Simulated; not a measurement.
**Defect calculation, host GaN**

Method: DFT PBE, scalar-relativistic, plane waves, PAW. (420 eV cutoff, 4×4×4 k-mesh, Gaussian smearing of 0.01 eV, collinear spin in charge +1, -1 alone)

Host crystal, relaxed:

```
Ga N
1.0
     0.00000    2.27424    2.27424
     2.27424    0.00000    2.27424
     2.27424    2.27424    0.00000
Ga N
1 1
Cartesian
  0.0000 0.0000 0.0000
  3.4114 3.4114 3.4114
```

Supercell of 16 atoms, rows in host cell vectors: 0 -2 2; 0 0 2; -2 0 2. Atoms relax at the host's cell, keeping the symmetry that the supercell leaves at the site. The cell is small, so energies carry finite-size errors of tenths of an eV. The host's Kohn–Sham gap is 1.54 eV. Atoms are taken from and returned to the elements' standard states. Charged cells are corrected for image charges with the computed static dielectric tensor (mean 11.0) and aligned with the host's potential at far atoms (alignment terms reach 0.81 eV; the program doubts the alignment in some charges, where it is up to 0.81 eV). No band-filling term is added, and the Fermi level counts from the host's valence band top.

The defect is a foreign atom on a Ga site at (0.000, 0.000, 0.000) of the host cell.

```tsv
charge	E_f at the valence band top (eV)	over the neutral state (eV)	moment (μB)	largest move (Å)	atoms near the site
+1	0.25	0.35	1.00	0.17	4 N at 2.14 Å
0	-0.10	0.00	0.00	0.15	4 N at 2.12 Å
-1	3.35	3.45	0.12	0.16	4 N at 2.13 Å
```

Among the charges computed the stable one is 0 at the valence band top and stays so across the gap. In charge +1, -1 the extra carrier would gain by moving to a band edge of the host, so it isn't bound in the gap. In charge +1, -1 the cell has partly filled bands: a level of the defect may be part filled, the carrier may sit in the host's bands, or levels may cross between the k points, so transitions that involve it are doubtful. Without the alignment that the program doubts, the level (+1/0) would lie at 0.30 eV, inside the gap, so these runs don't decide whether the defect changes charge there. Fractional moments come from partly filled bands of the small cell.

Question: Which element is it? Judge by the nearest distance in charge 0 and covalent radii.
A. Y
B. O
C. Cs
D. Rb
E. C

Answer: A. The nearest neighbour is N at 2.12 Å, and the summed covalent radii with N are 1.47 Å for C, 3.15 Å for Cs, 1.37 Å for O, 2.91 Å for Rb, 2.61 Å for Y, so Y fits best. Bonds can miss such sums by a tenth of an ångström or more.

This zinc-blende form isn't the usual stable structure of the compound.

Time and hardware: 7 of the runs behind this (inputs of 2 to 16 atoms) needed 4 to 46 s of wall time each (median 20 s), on 1 to 4 threads of Arm Neoverse V1 (where recorded). Of these: PBE single point, 4.9 s on 4 threads; PBE relaxation (3 runs), 20 to 46 s each on 4 threads. Launch command of the longest: `dft run input.yaml --threads 4 --pin off --max-ram 8192MiB --backend cpu --events-out ev --progress --plain --runs-dir out`. Each time covers all that its run computed. Some machines were shared, and the program was a development build.
